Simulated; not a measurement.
## TaN on a mismatched substrate

Theory: DFT r2SCAN, scalar-relativistic, plane waves, PAW. Settings: 500 eV cutoff, 24×24×18 k-mesh, Gaussian smearing of 0.10 eV, no spin polarisation.

Reference structure (relaxed):

```xyz
2
Lattice="2.9362 0.0000 0.0000 -1.4681 2.5428 0.0000 0.0000 0.0000 2.8846" Properties=species:S:1:pos:R:3 pbc="T T T"
Ta    0.0000    1.6952    1.4423
N     0.0000    0.0000    0.0000
```

The a-b plane is strained alike in both directions, as on a substrate, while c and the atoms relax within the symmetry that the strain leaves. Stress is positive in compression; energies are free energies at the smearing used, per atom. In a metal the modulus and the response of c depend on the k mesh and the smearing, and in simple metals such as Al they can be off by tens of per cent.

Spin–orbit coupling is left out, which can shift energies with elements as heavy as these.

| strain (%) | c (Å) | σ in plane (GPa) | ΔE (meV/atom) |
| --- | --- | --- | --- |
| -4.5 | 2.9361 | 45.17 | 126.38 |
| -3.0 | 2.9175 | 28.39 | 54.29 |
| -1.5 | 2.9003 | 13.36 | 13.10 |
| +0.0 | 2.8846 | -0.02 | 0.00 |
| +1.5 | 2.8701 | -11.85 | 12.29 |
| +3.0 | 2.8569 | -22.25 | 47.44 |
| +4.5 | 2.8450 | -31.31 | 103.03 |

Get the biaxial modulus twice, from the stresses and from the energies of the innermost pair.

From stress: M = −Δσ/Δε = (13.36 − (-11.85)) / 0.030 = 840 GPa. Two in-plane directions each store σε/2, so the energy density is Mε²: M = (mean ΔE)/(V ε²) = 12.70 meV / (10.768 Å³ × 0.015²) × 0.16022 GPa Å³/meV = 840 GPa. The two agree.

How well does Mε², with M from the stresses, predict the outermost points?

114.4 meV predicted against 126.4 computed at -4.5 %; 114.4 meV predicted against 103.0 computed at +4.5 %. Compression costs more than stretching, the usual sign of bonds that stiffen as they shorten.

How does c respond, and up to what thickness can a film with 1 % or 2 % misfit stay coherent on a thick substrate?

c answers with ε_c = −0.35 ε. In an isotropic solid that ratio is 2ν/(1 − ν), so ν = r/(2 + r) = 0.15. A film of thickness h stores Mε²h per area, 84.0 mJ/m² per nm at 1 %. The Matthews–Blakeslee balance for pure edge misfit dislocations, h = b/(8πf(1 + ν)) × (ln(h/b) + 1), with b taken as the in-plane vector a = 2.94 Å, solved by iteration, gives 3.6 nm at f = 1 % and 1.2 nm at 2 %. This is an isotropic estimate in which the moduli cancel; the real Burgers vector, glide system, anisotropy and slow kinetics can shift it by a factor of a few, mostly upward.

This form isn't the usual stable structure of the compound.

Wall-clock times with 2 atoms in the input, where recorded: r2SCAN single point, 65 s; r2SCAN cell relaxation (6 runs), 5.2 to 6.3 min each. They ran on one thread of Intel Xeon at 2.5 GHz (Skylake/Cascade Lake). Launch command: `dft run input.yaml --threads 1 --pin off --max-ram 2560MiB --backend cpu --events-out ev --progress --plain --runs-dir out`. The times give a sense of scale, and aren't a controlled comparison. The hosts were shared with other jobs. The program was a development build.
